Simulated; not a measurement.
## Li2ZnCl4: a ladder of calculations

Cell of run 1: an entry of the Crystallography Open Database (COD), atoms as given.

```cif
data_Li2ZnCl4
_symmetry_space_group_name_H-M 'Fd-3m:1'
_symmetry_Int_Tables_number 227
_cell_length_a 10.3458
_cell_length_b 10.3458
_cell_length_c 10.3458
_cell_angle_alpha 90.000
_cell_angle_beta 90.000
_cell_angle_gamma 90.000
loop_
_atom_site_label
_atom_site_type_symbol
_atom_site_symmetry_multiplicity
_atom_site_Wyckoff_symbol
_atom_site_fract_x
_atom_site_fract_y
_atom_site_fract_z
Li Li 16 d 0.1250 0.1250 0.6250
Zn Zn 8 a 0.7500 0.7500 0.2500
Cl Cl 32 e 0.8779 0.8779 0.3779
```

One atom of each set is listed; the run and its k-mesh use a cell of 14 atoms with edges of 7.32, 7.32, 7.32 Å.

Relaxed positions (PBE, cell held):

Li (0.1250, 0.1250, 0.6250)
Zn (0.7500, 0.7500, 0.2500)
Cl (0.8785, 0.8785, 0.3785)

All runs are DFT with the program (plane waves and PAW, scalar-relativistic unless spin–orbit coupling is named, Γ-centred meshes, Fermi–Dirac smearing where given) in this cell.

Run 1: PBE, atoms as given; 420 eV, 5×5×5 k-points, smearing 0.02 eV.
Run 2: PBE, atoms relaxed; 420 eV, 5×5×5 k-points, smearing 0.02 eV.
Run 3: r2SCAN, at the relaxed atoms; 500 eV, 5×5×5 k-points, smearing 0.02 eV.

| run | Cl V_zz (η) |
| --- | --- |
| 1 | 12.50 (0.00) |
| 2 | ? |
| 3 | 11.74 (0.00) |

V_zz in 10²¹ V/m²; 1 of the 3 sets of like atoms are followed.

Task: Estimate the row of run 2.

Result: Cl: 12.55 (0.00). It lies nearest to run 1, from whose tensors on these sites it differs by 0.05 at most (largest principal value of the difference, on Cl). Taken one at a time, the functional (r2SCAN with its higher cutoff) moves the tensors on these sites by up to 0.81 (largest principal value of the change, on Cl), the positions of the atoms (as given or relaxed) by 0.05 (Cl).

Time and hardware: 3 timed runs behind this (inputs of 14 atoms) took 16 to 35 s of wall time each, on one thread of Arm Neoverse V1. Launch command: `dft run input.yaml --threads 1 --pin off --max-ram 2560MiB --backend cpu --events-out ev --progress --plain --runs-dir out`. The hosts were shared, so the times are rough. The program was a development build.
